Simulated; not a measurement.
Fermi surface of ZrN (Fm-3m)

```xyz
2
Lattice="0.0000 2.2934 2.2934 2.2934 0.0000 2.2934 2.2934 2.2934 0.0000" Properties=species:S:1:pos:R:3 pbc="T T T"
Zr    2.2934    2.2934    2.2934
N     0.0000    0.0000    0.0000
```

Unless marked otherwise, the numbers come from r²SCAN, all-electron LAPW, scalar-relativistic. k mesh 14×14×14, fine mesh 20×20×20, Fermi-Dirac smearing of 0.100 eV, basis error target 1 meV/atom. The cell was relaxed by PAW under this functional.

Levels and slopes are solved on a 20×20×20 mesh, and each state is taken as quadratic over its cell.

Question: What is the density of states at the Fermi level, and which bare Sommerfeld coefficient follows?

Answer: N(E_F) = 0.328 states/eV/atom (both spins), so γ = (π²/3) k_B² N(E_F) = 0.772 mJ/(mol-atom K²) without electron-phonon or spin-fluctuation enhancement.

Question: What Drude plasma energy and σ/τ do the band velocities give?

Answer: (ħω_p,α)² = (e²/ε₀VN_k) Σ_nkσ (∂E/∂k_α)² δ(E − E_F) gives ħω_p = (8.75, 8.75, 8.75) eV along x, y, z, and σ/τ = ε₀ω_p² = 15.6×10²⁰ Ω⁻¹m⁻¹s⁻¹ along x. Weighted by the density of states, the mean Fermi speed is 0.985×10⁶ m/s; the surface has an area of 21.8 Å⁻² for each spin direction.

Question: Which bands cross the Fermi level, and what do they carry?

Answer: 

```
band  filled part  N (states/eV/cell)  speed (10⁶ m/s)  5th to 95th percentile  area (Å⁻²)        filling
   1         0.49               0.558             1.07            0.32 to 1.26        20.3  partly filled
   2         0.01              0.0645            0.453            0.30 to 0.64       0.989   nearly empty
   3         0.00              0.0323             0.54            0.41 to 0.65       0.591   nearly empty
```

Question: Map the plane k₃ = 0 of the mesh: how many bands lie under the Fermi level at each point, counted from the least on the plane?

Answer: k₁ runs to the right and k₂ upwards, each from −½ to ½ with 0 in the middle (the axes needn't be at right angles):
```
11111000000000111111
11110000000001111111
11100000000001111111
11000000000011111111
10000000000011111111
00000000000111111111
00000000000111111110
00000000123111111000
00000000233311100000
00000000333330000000
00000011133320000000
00001111113210000000
00111111110000000000
01111111110000000000
11111111100000000000
11111111100000000001
11111111000000000011
11111111000000000111
11111110000000001111
11111100000000011111
```

Question: On PAW files the program sums the optical response inside the mesh cells, interband lines and its own Drude term. Where does ε₁ rise through zero (a sharp plasmon if ε₂ is small there), and how much light is reflected?

Answer: 

* Fine mesh: 20, 20, 20
* Window top: 20 eV
* Line width: 0.2 eV
* Drude damping: 0.2 eV
* ε₁ rises through zero at x: 3.23, 14.78 eV
* ε₂ there x: 1.25, 0.8
* Plasma energy (x, y, z): 8.863, 8.863, 8.863 eV
* Reflectivity at 1 eV, x-polarised: 0.9508
* Reflectivity at 2 eV, x-polarised: 0.9157
* Reflectivity at 3 eV, x-polarised: 0.506

The plasma energy here is the program's own sum at the run's smearing; it differs from the value above by up to 1 %, through mesh and smearing.

Question: What does PAW give for the same cell?

Answer: N(E_F) = 0.328 states/eV/atom and ħω_p,x = 8.75 eV.

Known limits: these sums move with the mesh, by several per cent and more for small sheets; frozen-core PAW files fitted under PBE, their cores solved anew for the functional of the run.

Of two timed runs behind this (r2SCAN band structure; inputs of 2 atoms), the shorter took 93 s of wall time and the longer 1.8 min, on one thread of Intel Xeon Platinum 8259CL (Skylake/Cascade Lake). Launch command: `dft run input.yaml --threads 1 --pin off --max-ram 3072MiB --backend cpu --events-out ev --progress --plain --runs-dir out`. The hosts were shared, and the program was a development build.
